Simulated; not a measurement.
# CdSe (F-43m): further runs

The runs below take CdSe through band structure, phonons, projected density of states, with PBEsol+D4, LDA, PBE+D4, r2SCAN.

Program: an electronic-structure code. These are calculated values, not measurements. Logs are shortened: lines on timing, memory, paths and dates and some standing lists are left out, and cuts for length are marked.

## (1) Starting point

It takes space group F-43m (No. 216, cubic). Conventional cell: a = 6.141 Å, b = 6.141 Å, c = 6.141 Å, α = 90.00°, β = 90.00°, γ = 90.00°. Around Cd (site symmetry -43m) lie 4 Se at 2.66 Å. Se (site symmetry -43m) has 4 Cd at 2.66 Å as nearest neighbours.

Measurements of this composition are mostly on another form, of space group No. 186.

## (2) Band structure, PBEsol+D4

Input file input.yaml:

```yaml
crystal:
  lattice:
    - [0.0, 3.0702711986, 3.0702711986]
    - [3.0702711986, 0.0, 3.0702711986]
    - [3.0702711986, 3.0702711986, 0.0]
  atoms:
    - { symbol: Cd, position_ang: [0.0, 0.0, 0.0] }
    - { symbol: Se, position_ang: [1.5351355993, 1.5351355993, 1.5351355993] }
kpoints:
  mp_grid: { grid: [8, 8, 8] }
  band_path:
    path:
      - [0.0, 0.0, 0.0]
      - [0.5, 0.0, 0.5]
      - [0.5, 0.25, 0.75]
      - [0.375, 0.375, 0.75]
      - [0.0, 0.0, 0.0]
      - [0.5, 0.5, 0.5]
      - [0.625, 0.25, 0.625]
      - [0.5, 0.25, 0.75]
    npoints: 12
scf:
  occupations: { method: fixed }
  lower_state_search: light
hamiltonian:
  xc: pbesol
  dispersion: d4
  pseudopotentials: { kind: all_electron, datasets: crystal }
output:
  forces: true
  stress: true
  eigenvalues: true
```

Potentials or basis: all-electron PAW datasets made for the crystal.

Command:

```sh
> dft run input.yaml --threads 1 --pin off --max-ram 2560MiB --backend cpu --events-out ev --progress --plain --runs-dir out
```

The log of the run:

```text
Warning: RAYON_NUM_THREADS=1 ignored (pool sized by the plan → 1); use --threads N
hamiltonian.pseudopotentials.datasets: crystal makes datasets for this crystal and solves the spheres of its atoms anew in each pass: cutoff 240.0 eV, the density's 960.0 eV; for an error of 0.50 meV an atom under PBE, 1.0 meV for the cell; an energy difference from a run of another recipe may be off by several times the error for the cell, under r2SCAN by more, where some 0.1 meV an atom stays at smaller errors; Se in spheres of 1.281 Å, 6 of its electrons in bands; Cd in spheres of 1.376 Å, 12 of its electrons in bands, 8 on its site; only band paths and densities of states list, in semicore columns, the levels of the semicore shells that are solved separately: 4s of Cd, 4p of Cd
Engine: dft, aarch64-unknown-linux-gnu
Pseudopotentials: kind: all_electron
Pseudopotential: Cd, paw, valence charge 20, recommended cutoff 240 eV (normal), crystal/all_electron/pbesol/scalar/gaussian/Cd, Koelling and Harmon's equation, gaussian nucleus
Pseudopotential: Se, paw, valence charge 6, recommended cutoff 240 eV (normal), crystal/all_electron/pbesol/scalar/gaussian/Se, Koelling and Harmon's equation, gaussian nucleus
Functional definition: PBEsol
  exchange = pbesol_x
  correlation = pbesol_c
davidson cushion auto → on  (no smearing: the cushion is to keep the highest requested band from converging to the state above it; pin scf.eigensolver.cushion to override)
Crystal: 2 atoms, lattice volume = 57.884 Å³
Basis set: ecut = 240 eV, 531 PW (Γ), exchange–correlation on 48×48×48 points (8 copies of the dense FFT grid, shifted against one another)
Bands: 13, of which v1, the nominal top of the filled ones, is band 9 counted from 1 (8 counted from 0)
Symmetry: 24 space group operations
Space group: F-43m (ITA 216), of the structure as read, at distance tolerance 3.9e-5 Å
k-points: 29 of 512 (time reversal used)
Non-local potential: Cd, projectors of the file, l = 0: 1, l = 1: 1, l = 2: 2
Non-local potential: Se, projectors of the file, l = 0: 1, l = 1: 1
PAW form: soft (Blöchl's): semilocal exchange-correlation on the pseudo side does not see the compensation charge
PAW one-centre angular grid: Cd, 590 points (default); XC on its mesh's 1869 points in the sphere
PAW one-centre angular grid: Se, 110 points (default); XC on its mesh's 1879 points in the sphere
Initial density: superposition of atomic densities (neutral atoms: chi_scale 0, normalization atom)
Initial wavefunctions: pseudopotential atomic-orbital guess
Functional: x = pbesol(κ = 0.804, μ = 0.12345679012345678), c = pbesol(β = 0.046)
iter 1 solved again at ethr=5.83e-3 eV; its pass at ethr=1.00e-1 eV (dr2=1.05e0 eV) is discarded
SCF iter   1: F=—  HF=-218247.754159 eV  |F-HF|=—  |Δ(HF+E_count)|=         —  Δρ=2.98e-2  dr2=1.08e0  ethr=5.83e-3  ⟨swp⟩=2.7  Hψ=2322  notcnv=0
preconditioner: auto → none  [insulator: Δε(μ)=0.901 eV  Ē_g=11.439 eV  n_scr=14 (ndim 8)  ℏωp=20.7 eV  f_vac=0.012  ε∞_Penn≈4.3]
iter 2 solved again at ethr=4.29e-4 eV; its pass at ethr=5.83e-3 eV (dr2=7.72e-2 eV) is discarded
SCF iter   2: F=—  HF=-218247.411066 eV  |F-HF|=—  |Δ(HF+E_count)|=   3.43e-1  Δρ=1.27e-2  dr2=7.82e-2  ethr=4.29e-4  ⟨swp⟩=2.0  Hψ=1922  notcnv=0
SCF iter   3: F=—  HF=-218247.383581 eV  |F-HF|=—  |Δ(HF+E_count)|=   2.75e-2  Δρ=5.18e-3  dr2=1.18e-2  ethr=4.29e-4  ⟨swp⟩=3.0  Hψ=1021  notcnv=0
SCF iter   4: F=—  HF=-218247.382840 eV  |F-HF|=—  |Δ(HF+E_count)|=   7.42e-4  Δρ=2.14e-3  dr2=1.88e-3  ethr=6.54e-5  ⟨swp⟩=2.9  Hψ=1129  notcnv=0
SCF iter   5: F=—  HF=-218247.383654 eV  |F-HF|=—  |Δ(HF+E_count)|=   8.14e-4  Δρ=4.69e-4  dr2=8.82e-5  ethr=1.04e-5  ⟨swp⟩=3.0  Hψ=999  notcnv=0
SCF iter   6: F=—  HF=-218247.383649 eV  |F-HF|=—  |Δ(HF+E_count)|=   4.82e-6  Δρ=1.62e-4  dr2=8.79e-6  ethr=4.90e-7  ⟨swp⟩=3.0  Hψ=1150  notcnv=0
SCF iter   7: F=—  HF=-218247.383652 eV  |F-HF|=—  |Δ(HF+E_count)|=   3.06e-6  Δρ=1.70e-5  dr2=1.03e-7  ethr=4.88e-8  ⟨swp⟩=3.0  Hψ=1014  notcnv=0
SCF iter   8: F=-218247.383652 eV  HF=-218247.383652 eV  |F-HF|=3.35e-9  |Δ(HF+E_count)|=   5.49e-8  Δρ=1.53e-6  dr2=1.23e-9  ethr=5.71e-10  ⟨swp⟩=3.0  Hψ=1121  notcnv=0
SCF 1 converged in 8 iterations: F = -218247.383651 eV  dr2 = 1.23e-9
  Residual-converged pass: ⟨swp⟩=3.0  Hψ=882  notcnv=0  max |occ|·‖R‖ = 4.8e-6 eV (tolerance 5.3e-6 eV)  dr2=1.14e-9  dr2_onsite=7.11e-9  max |Δocc| = 0.0e0
NSCF: frozen V_eff on 85 k-points
SCF converged after 8 iterations
Free energy (F): -218247.383651 eV
Harris-Foulkes:  -218247.383651 eV  (|F-HF|=3.35e-9)
Internal energy: -218247.383651 eV  (E = F + TS)
E sigma→0 (E₀):  -218247.383651 eV
Past the cutoff: the bands carry plane waves up to 1.75 times it, of which those up to 1.5 times it add -0.000321 eV an atom, each by itself; the spheres take 0.000473 eV an atom off the energy for waves past 1.75 times it
By the cutoff:   a pressure is off by up to 0.007 GPa (1.2 times the spheres' own share and the shells' term, over an atom's volume, and 0.004 GPa: a bound that held against runs at twice the plane waves)
Past the cutoffs: a stress includes 0.0013 GPa for waves and charges beyond them, in addition to the slope of what the spheres take
In the spheres:  the bands' charges fall short by 2.4e-7 e at most (sound up to 1e-3), those of shells solved beside the bands by 1.0e-7 e (sound up to 5e-4)
Fermi energy:    7.613259 eV
--- Per-component energies (eV) ---
  E_band       = 25.226599
  E_kinetic    = 206.413426
  E_local      = -3643.791770  (includes V_loc(G=0)·N_el)
  E_nonlocal   = 302.559443
  E_hartree    = 1765.172751
  E_xc         = -122.473755
  E_vxc        = -148.225681  (∫ρ·V_xc dr)
  E_paw        = -220765.167364  (= ΣΔE_a)
  E_vpaw       = -6801.855714  (= ΣTr[D̂ρ^β])
  E_ewald      = -2569.505249
  E_disp       = -0.373853  (pairwise vdW)
  E_smearing   = -0.000000  (= −TS)
  E_closure    = 6579.782719  (closes the sum)
  Σ components = -218247.383651   (vs F -218247.383651, Δ=0.00e0)
  The terms above E_closure are by the made datasets' own strengths, without shells solved beside the bands.
--- Forces (eV/Å), atoms counted from 1 ---
  atom   1  Cd     0.00000000     0.00000000     0.00000000
  atom   2  Se    -0.00000000     0.00000000    -0.00000000
  max |Σ_I F_I| component: 1.39e-17 eV/Å
--- Stress (GPa, compression-positive) ---
       -2.376344      -0.000000      -0.000000
       -0.000000      -2.376344       0.000000
       -0.000000       0.000000      -2.376344
  P = ⅓ Tr σ = -2.3763 GPa (-23.763 kbar)
  It holds what live shells' own plane waves past their cutoff add
--- Band table (eV; the first three rows and the last of 29) ---
  k-point 0: bands = ["-4.8524", "-0.2029", "-0.2029", "-0.2029", "0.1479", "0.1479", "7.6133", "7.6133", "7.6133", "8.0390", "13.4791"]
  k-point 1: bands = ["-4.8012", "-0.1868", "-0.1868", "-0.1572", "0.1470", "0.1470", "6.3850", "7.4934", "7.4934", "9.0713", "13.2397"]
  k-point 2: bands = ["-4.6761", "-0.1516", "-0.1516", "-0.0031", "0.1498", "0.1498", "4.9800", "7.2284", "7.2284", "9.7639", "13.4184"]
  k-point 28: bands = ["-4.3851", "-0.0277", "-0.0240", "0.1151", "0.1524", "0.5946", "3.7195", "5.4578", "5.4891", "12.4807", "12.7185"]
```

It took 17 s on 1 thread of Arm Neoverse V1, shared host; peak memory 0.5 GiB.

Results:

| Quantity | Value |
| --- | --- |
| Free energy | -218247.3837 eV |
| Pressure | -2.4 GPa |
| Band gap on the k mesh | 0.43 eV, direct |
| Band gap along the path | 0.43 eV, direct |

Levels at the corners of the path, in eV from the valence-band top:
| point | band 6 | band 7 | band 8 | band 9 | band 10 | band 11 | band 12 | band 13 |
| --- | --- | --- | --- | --- | --- | --- | --- | --- |
| Γ | -7.47 | 0.00 | 0.00 | 0.00 | 0.43 | 5.87 | 5.87 | 5.87 |
| X | -7.13 | -3.99 | -1.78 | -1.78 | 3.06 | 3.66 | 8.82 | 9.96 |
| W | -7.02 | -3.89 | -2.16 | -2.12 | 4.87 | 5.11 | 6.31 | 7.46 |
| K | -7.05 | -3.93 | -2.43 | -1.46 | 3.61 | 5.01 | 8.05 | 8.45 |
| Γ | -7.47 | 0.00 | 0.00 | 0.00 | 0.43 | 5.87 | 5.87 | 5.87 |
| L | -7.19 | -4.27 | -0.72 | -0.72 | 2.26 | 6.37 | 6.37 | 7.18 |
| U | -7.05 | -3.93 | -2.43 | -1.46 | 3.61 | 5.01 | 8.05 | 8.45 |
| W | -7.02 | -3.89 | -2.16 | -2.12 | 4.87 | 5.11 | 6.31 | 7.46 |

## (3) Band structure, LDA, non-collinear spin, random start (cell strained at random at fixed volume)

Input file input.yaml:

```yaml
crystal:
  lattice:
    - [0.074867, 3.036579, 3.169937]
    - [3.001097, -0.012237, 3.257041]
    - [2.966478, 3.089063, 0.022383]
  atoms:
    - { symbol: Cd, position: [0.0, 0.0, 0.0], spin: 0.05, spin_axis: [0.617903, -0.6777, 0.398647] }
    - { symbol: Se, position: [0.25, 0.25, 0.25] }
kpoints:
  mp_grid: { grid: [6, 6, 6] }
  band_path:
    path: [[0.0, 0.5, 0.0], [0.0, 0.0, 0.0], [-0.5, -0.5, -0.5]]
    npoints: 6
scf:
  occupations: { method: methfessel_paxton, width: 0.15 }
hamiltonian:
  xc: lda
  pseudopotentials: { kind: all_electron, lapw: { basis_error: 0.001 } }
magnetization:
  noncollinear: true
output:
  forces: true
  stress: true
  eigenvalues: true
```

Potentials or basis: all-electron LAPW, scalar-relativistic.

Command:

```sh
> dft run input.yaml --threads 1 --pin off --max-ram 2560MiB --backend cpu --events-out ev --progress --plain --runs-dir out
```

The log of the run:

```text
Warning: RAYON_NUM_THREADS=1 ignored (pool sized by the plan → 1); use --threads N
LAPW: plane waves up to 8.602 Å⁻¹, error target 1.0e-3 eV per atom; small_component_spin mean_spin; Se in spheres of 1.251 Å, 24 of its electrons in bands, Dirac shells []; Cd in spheres of 1.349 Å, 20 of its electrons in bands, Dirac shells [] (how accurate: hamiltonian.pseudopotentials.lapw.basis_error, Limitations)
[... 90 lines left out ...]
  k-point 2: bands = ["-198.5606", "-198.5606", "-138.6045", "-138.6045", "-138.5959", "-138.5959", "-138.5895", "-138.5895", "-93.9042", "-93.9042", "-55.0702", "-55.0702", "-55.0624", "-55.0624", "-55.0537", "-55.0537", "-39.3579", "-39.3579", "-39.3556", "-39.3556", "-39.3526", "-39.3526", "-39.3456", "-39.3456", "-39.3420", "-39.3420", "-4.8178", "-4.8178", "-0.3550", "-0.3550", "-0.3161", "-0.3161", "-0.0795", "-0.0795", "-0.0504", "-0.0504", "-0.0187", "-0.0187", "3.9451", "3.9451", "6.7222", "6.7222", "7.0187", "7.0187", "9.5496", "9.5496", "13.3794", "13.3794", "13.8268", "13.8268", "14.1714", "14.1714", "16.8441", "16.8441"]
  k-point 111: bands = ["-198.5606", "-198.5606", "-138.6045", "-138.6045", "-138.5959", "-138.5959", "-138.5895", "-138.5895", "-93.9042", "-93.9042", "-55.0702", "-55.0702", "-55.0625", "-55.0625", "-55.0537", "-55.0537", "-39.3579", "-39.3579", "-39.3556", "-39.3556", "-39.3526", "-39.3526", "-39.3456", "-39.3456", "-39.3420", "-39.3420", "-4.7402", "-4.7402", "-0.3431", "-0.3431", "-0.3165", "-0.3165", "-0.0470", "-0.0470", "-0.0323", "-0.0323", "0.1951", "0.1951", "3.1332", "3.1332", "6.6069", "6.6069", "6.9002", "6.9002", "9.5679", "9.5679", "13.4819", "13.4819", "14.2491", "14.2491", "14.4809", "14.4809", "17.1353", "17.1353"]
```

bands.tsv:

```text
[... 22 lines left out ...]
```

Wall time 5.8 min (1 thread of Arm Neoverse V1, shared host); peak memory 1 GiB.

Results:

```yaml
Free_energy: -218140.0032 eV
Pressure: -3.2 GPa
Largest_force: 0.212 eV/Å
Band_gap_on_the_k_mesh: 0.19 eV, direct
Band_gap_along_the_path: 0.19 eV, direct
Net_moment: 0.00 μB per cell
Absolute_moment: 0.00 μB per cell
```

Forces on the atoms (eV/Å):
```
Cd  -0.100  0.164  0.089
Se   0.100 -0.164 -0.089
```

Stress tensor (GPa, compression positive):
```
-2.38 -0.60 -1.36
-0.60 -3.08  0.80
-1.36  0.80 -4.19
```

Levels at the corners of the path, in eV from the valence-band top:
```tsv
point	band 42	band 43	band 44	band 45	band 46	band 47
X	-0.89	-0.61	-0.61	2.09	2.09	6.11
Γ	-0.12	0.00	0.00	0.19	0.19	5.52
Y	-0.92	-0.63	-0.63	2.04	2.04	5.95
```

Moments on the atoms (μB; x, y, z):
```
Cd  0.00 0.00 0.00
Se  0.00 0.00 0.00
```

Caveat: the program listed the state as in doubt; the starting moments weren't kept.

(Part 1 of 2 ends here.)
